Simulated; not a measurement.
I2 on a (100) slab of TaC (Fm-3m (No. 225)), 3 planes, outer planes TaC (top) and TaC (bottom), 1 a cell of 39.5 Å², relaxed and still whole (its atoms last):

```
CELL_PARAMETERS angstrom
6.28552 0.00000 0.00000
0.00000 6.28552 0.00000
0.00000 0.00000 25.20854
ATOMIC_POSITIONS crystal
Ta 0.25000 0.25000 0.31735
Ta 0.25000 0.75000 0.31735
Ta 0.75000 0.25000 0.31735
Ta 0.75000 0.75000 0.31735
C 0.50000 0.50000 0.31735
C 0.50000 0.00000 0.31735
C 0.00000 0.50000 0.31735
C 0.00000 0.00000 0.31735
Ta 0.50000 0.49219 0.40322
Ta 0.50000 0.00781 0.40322
Ta 0.00000 0.49187 0.40347
Ta 0.00000 0.00813 0.40347
C 0.74998 0.75000 0.40150
C 0.75030 0.25000 0.40242
C 0.25002 0.75000 0.40150
C 0.24970 0.25000 0.40242
Ta 0.74974 0.75000 0.48528
Ta 0.75002 0.25000 0.48836
Ta 0.25026 0.75000 0.48528
Ta 0.24998 0.25000 0.48836
C 0.00000 0.99950 0.49413
C 0.00000 0.50050 0.49413
C 0.50000 0.99458 0.49147
C 0.50000 0.50542 0.49147
I 0.50000 0.25000 0.59666
I 0.50000 0.25000 0.71275
```

Level of theory: DFT PBE+D3(BJ), scalar-relativistic, plane waves, PAW. Plane waves to 420 eV, a k mesh through Γ of 3×3×1 on the computed 26-atom cell and Gaussian smearing (0.10 eV); no spin polarisation. A dipole correction removes the field between periodic images along c.

It binds with 1.31 eV a molecule against the clean slab and the free molecule (no zero-point or thermal terms); its shortest contact is I–C 3.10 Å. Take first-order desorption with no barrier to adsorption, no reaction on the face and an assumed prefactor of 10^13 s⁻¹.

(1) How long does a molecule stay at 300 K?

(2) Where does its peak lie in a desorption experiment heated at 5 K/s?

(3) Another start (flat) ends as I + I with E_ads = -3.72 eV (negative is bound). What does this add?

Answers

(1) τ = ν⁻¹·exp(E/k_BT) with k_BT = 0.0259 eV: E/k_BT = 50.7, so τ ≈ 1×10^9 s. It doesn't desorb at this temperature.

(2) The peak obeys E/(k_B·T_p²) = (ν/β)·exp(−E/k_BT_p). Solving gives T_p ≈ 489 K (E/k_BT_p = 31.1). An error of 0.1 eV in E moves it by about 37 K, and larger molecules have larger prefactors, which lowers it.

(3) The reacted state lies 2.42 eV below the whole molecule, and a relaxation reached it with no barrier from that start. The whole molecule may then be a precursor, and τ and T_p above hold only if it doesn't react first.

Wall time of the runs, where recorded: PBE+D3(BJ) cell relaxation (2 atoms), 4.9 s; PBE+D3(BJ) single point (3 runs, 2 to 26 atoms), 2.4 to 27 s each; PBE+D3(BJ) relaxation (4 runs, 2 to 26 atoms), 16 s to 8.7 min each. They ran on 4 threads of various Arm Neoverse and Intel Xeon processors. Launch command of the longest: `dft run input.yaml --threads 4 --pin off --max-ram 10240MiB --backend cpu --events-out ev --progress --plain --runs-dir out`. Each time covers all that its run computed. The hosts were shared with other jobs. The program was a development build.
